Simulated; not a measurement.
Working through an equation of state with a fit of Cd2SeS, space group P3m1

With the program through its Python package.

Notebook, run cell by cell (the value of a cell's last expression is shown):

```python
import dft as az
from ase.eos import EquationOfState
from ase.units import GPa
import numpy as np
```

```python
VECTORS = np.array([
    [4.297652, 0.0, 0.0],
    [-2.148826, 3.721876, 0.0],
    [0.0, 0.0, 7.007873],
])
SITES = [
    ("Cd", (0.0, 0.0, 0.490227)),
    ("Cd", (1 / 3, 2 / 3, 0.009644)),
    ("Se", (1 / 3, 2 / 3, 0.625746)),
    ("S", (0.0, 0.0, 0.122382)),
]
```

```python
def crystal_on(cell):
    crystal = az.Crystal(lattice=az.Lattice.of(cell))
    for symbol, position in SITES:
        crystal = crystal.atom(symbol, position)
    return crystal
```

```python
# uniform scaling of the cell
volumes, energies, pressures = [], [], []
for scale in np.linspace(0.9, 1.1, 9):
    cell = VECTORS * scale ** (1 / 3)
    calc = (
        crystal_on(cell).calculation()
        .basis(470)
        .functional("pbesol")
        .occupations("cold", width=0.02)
        .kpoints(6, 6, 4)
        .stress()
    )
    report = calc.run(threads=1, backend="cpu").report
    volumes.append(abs(np.linalg.det(cell)) / len(SITES))
    energies.append(report["free_energy_ev"] / len(SITES))
    pressures.append(np.trace(report["stress_gpa"]) / 3)
    print(f"V = {volumes[-1]:8.4f} A^3/atom  F = {energies[-1]:.5f} eV/atom  P = {pressures[-1]:8.3f} GPa")
```

    V =  25.2210 A^3/atom  F = -5669.89065 eV/atom  P =    2.825 GPa
    V =  25.9216 A^3/atom  F = -5669.89902 eV/atom  P =    1.043 GPa
    V =  26.6221 A^3/atom  F = -5669.90014 eV/atom  P =   -0.491 GPa
    V =  27.3227 A^3/atom  F = -5669.89504 eV/atom  P =   -1.811 GPa
    V =  28.0233 A^3/atom  F = -5669.88457 eV/atom  P =   -2.948 GPa
    V =  28.7239 A^3/atom  F = -5669.86949 eV/atom  P =   -3.926 GPa
    V =  29.4245 A^3/atom  F = -5669.85043 eV/atom  P =   -4.765 GPa
    V =  30.1251 A^3/atom  F = -5669.82798 eV/atom  P =   -5.485 GPa
    V =  30.8256 A^3/atom  F = -5669.80262 eV/atom  P =   -6.100 GPa

```python
eos = EquationOfState(volumes, energies, eos="birchmurnaghan")
v0, e0, bulk = eos.fit()
print(f"V0 = {v0:.4f} A^3/atom, E0 = {e0:.5f} eV/atom, B = {bulk / GPa:.1f} GPa")
```

    V0 = 26.3863 A^3/atom, E0 = -5669.90051 eV/atom, B = 56.4 GPa

A third-order Birch-Murnaghan fit through the 9 points has its minimum at 26.39 Å³ an atom, 5.8 % below the typed cell, with a bulk modulus of 56 GPa and dB/dP = 4.7. From that minimum the energy rises by 9.9 meV an atom on the compressed side and 97.9 meV on the expanded side. The window is off centre, so dB/dP is rough.

Caveats:
- Absolute energies stand on the zero of these potentials, so only differences at equal settings mean something.
- Shape and fractional positions are held along the curve, so the bulk modulus is an upper value where they are free to relax, by a factor of two or more in layered or hydrogen-bonded cells.
- Pressure is positive in compression.
- The structure comes from a database of computed cells and needn't be a stable or known phase.
- The whole script took 68 s on 1 thread of Intel(R) Xeon(R) Processor @ 2.30GHz (shared host), peak memory 0.59 GiB.
